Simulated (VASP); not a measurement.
Wanted: the native input for a VASP 6.6.1 run.

| Quantity | Value |
| --- | --- |
| Task | relaxation of cell and atoms |
| Functional | RPBE |
| Potentials or basis | VASP PAW PBE potentials, release 64 (Te, In_d) |
| Cutoff | 600 eV |
| k mesh | 8 × 8 × 8 |
| Occupations | fermi-dirac, width 0.05 eV |
| Spin | no spin polarisation |
| Further INCAR settings | ALGO = Normal; EDIFF = 1e-06; IBRION = 2; EDIFFG = -0.005; NSW = 60; ISIF = 3 |

The structure of InTe lies in POSCAR:

```
InTe
1.0
    0.0000000000      3.0800000000      3.0800000000
    3.0800000000      0.0000000000      3.0800000000
    3.0800000000      3.0800000000      0.0000000000
Te In
1 1
Direct
    0.5000000000      0.5000000000      0.5000000000
    0.0000000000      0.0000000000      0.0000000000
```

These files were run (other wordings do the same):

INCAR

```
  ALGO = Normal
  EDIFF = 1E-6
  EDIFFG = -0.005
  ENCUT = 600
  GGA = RP
  IBRION = 2
  ISIF = 3
  ISMEAR = -1
  LASPH = True
  LCHARG = False
  LREAL = False
  LWAVE = False
  NELM = 60
  NSW = 60
  PREC = Accurate
  SIGMA = 0.05
```

KPOINTS

```
k-points
0
Gamma
  8 8 8
```

Potentials or basis: VASP PAW PBE potentials, release 64 (Te, In_d).

Run with:

```console
$ cat potpaw_PBE.64/Te/POTCAR potpaw_PBE.64/In_d/POTCAR > POTCAR
$ mpirun -np 1 vasp_std > vasp.out
```

It gave:

The relaxed volume is 32.41 Å³/atom, the relaxed cell is a = 4.509 Å, b = 4.509 Å, c = 4.509 Å, α = 60.00°, β = 60.00°, γ = 60.00° and the space group after relaxing (to 0.05 Å) is Fm-3m (No. 225). The energy gained by relaxing is 42.1 meV/atom and the ionic steps are 3. The pressure after relaxing is 0.0 GPa and the band gap on the k mesh is none (metal or under the smearing width).

Caveat: the PAW data sets were made with another functional, which shifts forces and pressure a little; the volume moved by +11 % from the deposited cell, more than functionals usually miss.

Run time: 76 s on 1 thread of Intel(R) Xeon(R) Platinum 8259CL CPU @ 2.50GHz (Skylake/Cascade Lake), on a shared host, peak memory 0.23 GiB.
